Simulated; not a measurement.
# ThTe: stress in a strained cell, part 2 of 2

Aim: deform ThTe (xy engineering shear strain of -1.5 %) and compute stress, forces and field gradients with LAPW, PAW and all-electron datasets made for the crystal.

DFT PBE; a database cell (COD). «Crystal datasets» are all-electron PAW datasets made for this crystal. The steps go on from the part before.

## 5. Datasets made for this crystal

File input.yaml:

```yaml
crystal:
  lattice:
    - [3.827, -0.0287025, 0.0]
    - [-0.0287025, 3.827, 0.0]
    - [0.0, 0.0, 3.827]
  atoms:
    - { symbol: Th, position: [0.0, 0.0, 0.0] }
    - { symbol: Te, position: [0.5, 0.5, 0.5] }
kpoints:
  mp_grid: { grid: [11, 11, 11] }
scf:
  occupations: { method: fermi_dirac, width: 0.05 }
hamiltonian:
  xc: pbe
  pseudopotentials: { kind: all_electron, datasets: crystal }
output:
  forces: true
  stress: true
  eigenvalues: true
  efg: { contact_densities: true }
```

Standard output:

```text
hamiltonian.pseudopotentials.datasets: crystal makes datasets for this crystal and solves the spheres of its atoms anew in each pass: cutoff 280.0 eV, the density's 1120.0 eV; for an error of 0.50 meV an atom under PBE, 1.0 meV for the cell; an energy difference from a run of another recipe may be off by several times the error for the cell, under r2SCAN by more, where some 0.1 meV an atom stays at smaller errors; Te in spheres of 1.376 Å, 16 of its electrons in bands; Th in spheres of 1.376 Å, 12 of its electrons in bands
band count auto-derived: 27 (N_el = 28.0; filled up to band 14; 18 by the electrons, moments and atoms)
Te, Th: output.efg is read without spin–orbit coupling, which moves field gradients at and beside such atoms by some per cent and up to a factor of two; PAW files take it under magnetization.noncollinear and magnetization.spin_orbit
Engine: dft
Pseudopotentials: kind: all_electron
Pseudopotential: Th, paw, valence charge 12, recommended cutoff 280 eV (normal), Koelling and Harmon's equation, gaussian nucleus
Pseudopotential: Te, paw, valence charge 16, recommended cutoff 280 eV (normal), Koelling and Harmon's equation, gaussian nucleus
Functional definition: PBE
  parameter kappa = 0.804
  parameter beta = 0.06672455060314922
  exchange = pbe_x(kappa = kappa, mu = beta*pi^2/3)
  correlation = pbe_c(beta = beta)
Crystal: 2 atoms, lattice volume = 56.047 Å³
Basis set: ecut = 280 eV, 615 PW (Γ), exchange–correlation on 48×48×48 points (8 copies of the dense FFT grid, shifted against one another)
Bands: 27, of which v1, the nominal top of the filled ones, is band 14 counted from 1 (13 counted from 0)
Symmetry: 8 space group operations
Space group: Cmmm (ITA 65), of the structure as read, at distance tolerance 3.8e-5 Å
k-points: 216 of 1331
Non-local potential: Th, projectors of the file, l = 0: 2, l = 1: 2, l = 2: 1, l = 3: 2
Non-local potential: Te, projectors of the file, l = 0: 1, l = 1: 1, l = 2: 2
PAW form: soft (Blöchl's): semilocal exchange-correlation on the pseudo side does not see the compensation charge
PAW one-centre angular grid: Th, 590 points (default); XC on its mesh's 1799 points in the sphere
PAW one-centre angular grid: Te, 590 points (default); XC on its mesh's 1857 points in the sphere
Initial density: superposition of atomic densities (neutral atoms: chi_scale 0, normalization atom)
Initial wavefunctions: pseudopotential atomic-orbital guess
Functional: x = pbe(κ = 0.804, μ = 0.2195149727645171), c = pbe(β = 0.06672455060314922)
iter 1 solved again at ethr=1.05e-2 eV; its pass at ethr=1.00e-1 eV (dr2=2.93e0 eV) is discarded
SCF iter   1: F=—  HF=-904190.199912 eV  |F-HF|=—  |Δ(HF+E_count)|=         —  Δρ=6.55e-2  dr2=2.91e0  ethr=1.05e-2  ⟨swp⟩=3.1  Hψ=30334  notcnv=0
preconditioner: auto → Kerker (q_TF=auto, 2.430 Å⁻¹)  [metal: Δε(μ)=0.026 eV  Ē_g=13.574 eV  σ=0.050 eV  W_gap=0.13  n_scr=18 (ndim 8)  ℏωp=19.8 eV  f_vac=0.000  D(μ)=0.92/eV (n_scr^D=6)]
SCF iter   2: F=—  HF=-904189.862865 eV  |F-HF|=—  |Δ(HF+E_count)|=   3.37e-1  Δρ=4.11e-2  dr2=1.21e0  ethr=1.04e-2  ⟨swp⟩=2.0  Hψ=11672  notcnv=0  defer=3
iter 3 solved again at ethr=6.04e-5 eV; its pass at ethr=4.32e-3 eV (dr2=1.69e-2 eV) is discarded
SCF iter   3: F=—  HF=-904189.315005 eV  |F-HF|=—  |Δ(HF+E_count)|=   5.48e-1  Δρ=6.84e-3  dr2=1.70e-2  ethr=6.04e-5  ⟨swp⟩=2.5  Hψ=29844  notcnv=0  defer=89
SCF iter   4: F=—  HF=-904189.336588 eV  |F-HF|=—  |Δ(HF+E_count)|=   2.16e-2  Δρ=2.11e-3  dr2=3.34e-3  ethr=6.04e-5  ⟨swp⟩=3.2  Hψ=12033  notcnv=0  defer=17
SCF iter   5: F=—  HF=-904189.336664 eV  |F-HF|=—  |Δ(HF+E_count)|=   7.65e-5  Δρ=7.23e-4  dr2=3.97e-4  ethr=1.19e-5  ⟨swp⟩=3.1  Hψ=10637  notcnv=0  defer=12
SCF iter   6: F=—  HF=-904189.336460 eV  |F-HF|=—  |Δ(HF+E_count)|=   2.04e-4  Δρ=3.05e-4  dr2=6.92e-5  ethr=1.42e-6  ⟨swp⟩=3.0  Hψ=13894  notcnv=0  defer=5
SCF iter   7: F=—  HF=-904189.336432 eV  |F-HF|=—  |Δ(HF+E_count)|=   2.79e-5  Δρ=1.31e-4  dr2=1.28e-5  ethr=2.47e-7  ⟨swp⟩=3.0  Hψ=10946  notcnv=0  defer=4
SCF iter   8: F=—  HF=-904189.336421 eV  |F-HF|=—  |Δ(HF+E_count)|=   1.15e-5  Δρ=5.82e-5  dr2=2.51e-6  ethr=4.58e-8  ⟨swp⟩=3.0  Hψ=9612  notcnv=0  defer=3
SCF iter   9: F=—  HF=-904189.336419 eV  |F-HF|=—  |Δ(HF+E_count)|=   1.58e-6  Δρ=1.03e-5  dr2=6.25e-8  ethr=8.95e-9  ⟨swp⟩=3.0  Hψ=10951  notcnv=0  defer=3
SCF iter  10: F=-904189.336419 eV  HF=-904189.336419 eV  |F-HF|=8.15e-10  |Δ(HF+E_count)|=   5.39e-8  Δρ=1.27e-6  dr2=6.60e-10  ethr=2.23e-10  ⟨swp⟩=3.8  Hψ=11383  notcnv=0  defer=1
SCF 1 converged in 10 iterations: F = -904189.336420 eV  dr2 = 6.60e-10
  Residual-converged pass: ⟨swp⟩=4.0  Hψ=12737  notcnv=0  max |occ|·‖R‖ = 5.2e-6 eV (tolerance 5.3e-6 eV)  dr2=6.07e-10  dr2_onsite=1.61e-9  max |Δocc| = 1.6e-9
SCF converged after 10 iterations
Free energy (F): -904189.336420 eV
Harris-Foulkes:  -904189.336420 eV  (|F-HF|=8.15e-10)
Internal energy: -904189.325927 eV  (E = F + TS)
E sigma→0 (E₀):  -904189.331173 eV
Entropy (-TS):   -0.010493 eV (-5.246 meV/atom)
Past the cutoff: the bands carry plane waves up to 1.75 times it, of which those up to 1.5 times it add -0.000625 eV an atom, each by itself; the spheres take 0.000159 eV an atom off the energy for waves past 1.75 times it
By the cutoff:   a pressure is off by up to 0.005 GPa (1.2 times the spheres' own share and the shells' term, over an atom's volume, and 0.004 GPa: a bound that held against runs at twice the plane waves)
Past the cutoffs: a stress includes 0.0004 GPa for waves and charges beyond them, in addition to the slope of what the spheres take
In the spheres:  the bands' charges fall short by 2.7e-6 e at most (sound up to 1e-3)
Fermi energy:    20.082463 eV
--- Per-component energies (eV) ---
  The terms above E_closure are by the made datasets' own strengths, without shells solved beside the bands.
--- Forces (eV/Å), atoms counted from 1 ---
  atom   1  Th    -0.00000000     0.00000000     0.00000000
  atom   2  Te     0.00000000     0.00000000     0.00000000
  max |Σ_I F_I| component: 1.26e-29 eV/Å
--- Stress (GPa, compression-positive) ---
        1.890063       0.767608       0.000000
        0.767608       1.890063       0.000000
        0.000000       0.000000       1.915235
  P = ⅓ Tr σ = 1.8985 GPa (18.985 kbar)
--- PAW observables at the nuclei: V_zz in 10²¹ V/m², potentials from the cell's mean, atoms counted from 1 ---
  atom   1  Th V_zz =    +1.451053   η = 0.9718   by run symmetry: allowed
            electrostatic potential = -20420.783741 V   contact ρ = 31047176.358345 e/Å³
  atom   2  Te V_zz =    +1.129494   η = 0.9613   by run symmetry: allowed
            electrostatic potential = -8656.116593 V   contact ρ = 1468544.366531 e/Å³
--- Band table (eV; the first three rows and the last of 216) ---
  k-point 0: bands = ["-20.0936", "-17.5362", "-17.5360", "-17.5355", "-17.5316", "-17.5311", "2.2216", "2.2338", "2.2466", "6.8522", "17.8999", "17.9020", "17.9990", "18.0003", "18.0015", "21.3412", "21.3511", "21.3632", "21.6190", "21.8265", "22.7776", "22.7976", "22.8156", "23.2449"]
  k-point 1: bands = ["-20.0909", "-17.5361", "-17.5361", "-17.5357", "-17.5316", "-17.5305", "2.1374", "2.2304", "2.2550", "6.9772", "17.1301", "17.9178", "17.9361", "17.9532", "18.4866", "21.2942", "21.3249", "21.3531", "21.8005", "22.0301", "22.5746", "22.5774", "22.9009", "23.3644"]
  k-point 2: bands = ["-20.0834", "-17.5366", "-17.5361", "-17.5360", "-17.5315", "-17.5290", "1.8973", "2.2544", "2.2775", "7.3078", "16.0265", "17.6958", "17.7636", "18.1024", "19.1545", "21.1256", "21.2968", "21.3422", "21.7379", "22.3563", "22.3625", "22.5358", "23.3469", "23.6206"]
  k-point 215: bands = ["-19.9944", "-17.5403", "-17.5401", "-17.5396", "-17.5202", "-17.5200", "1.7074", "1.7153", "1.7197", "8.7469", "14.1805", "14.1873", "14.3247", "21.4027", "21.4235", "21.4287", "22.0450", "22.0572", "22.0628", "22.1115", "23.8379", "24.2092", "24.3062", "26.4910"]
```

It took 30 s on 1 thread, shared host.

In short: pressure 1.90 GPa; no gap; Vzz Th1 1.45 (η = 0.97), Te2 1.13 (η = 0.96) (10²¹ V/m²).

## 6. Side by side

Stress (GPa, compression positive):

| method | xx | yy | zz | yz | xz | xy |
| --- | --- | --- | --- | --- | --- | --- |
| LAPW | 1.89 | 1.89 | 1.92 | 0.00 | 0.00 | 0.77 |
| PAW | 1.84 | 1.84 | 1.86 | 0.00 | 0.00 | 0.77 |
| crystal datasets | 1.89 | 1.89 | 1.92 | 0.00 | 0.00 | 0.77 |

| method | pressure (GPa) | Vzz Th1 (10²¹ V/m²) | Vzz Te2 (10²¹ V/m²) | SCF cycles, all passes | time |
| --- | --- | --- | --- | --- | --- |
| LAPW | 1.90 | – | – | 10 | 38 s |
| PAW | 1.84 | 1.44 | 1.13 | 6 | 7.9 s |
| crystal datasets | 1.90 | 1.45 | 1.13 | 10 | 30 s |

## 7. What came out

The summary covers parts 1 to 2.

```
                                 quantity                                           value
                                 pressure  LAPW 1.90, PAW 1.84, crystal datasets 1.90 GPa
largest shear or deviatoric stress (LAPW)                                        0.77 GPa
```

What this shows: The largest part of the stress beyond the pressure is 0.77 GPa in size, in the xy component; the atoms are carried along and not relaxed. No run of the undeformed cell stands beside it, so the pressure holds what the given cell had before the change. PAW: stress within 0.05 GPa of LAPW. Crystal datasets: stress within 0.01 GPa of LAPW. Spin-orbit coupling is left out, though the cell holds Th; in elements this heavy it can shift bands and gaps by tenths of an eV.
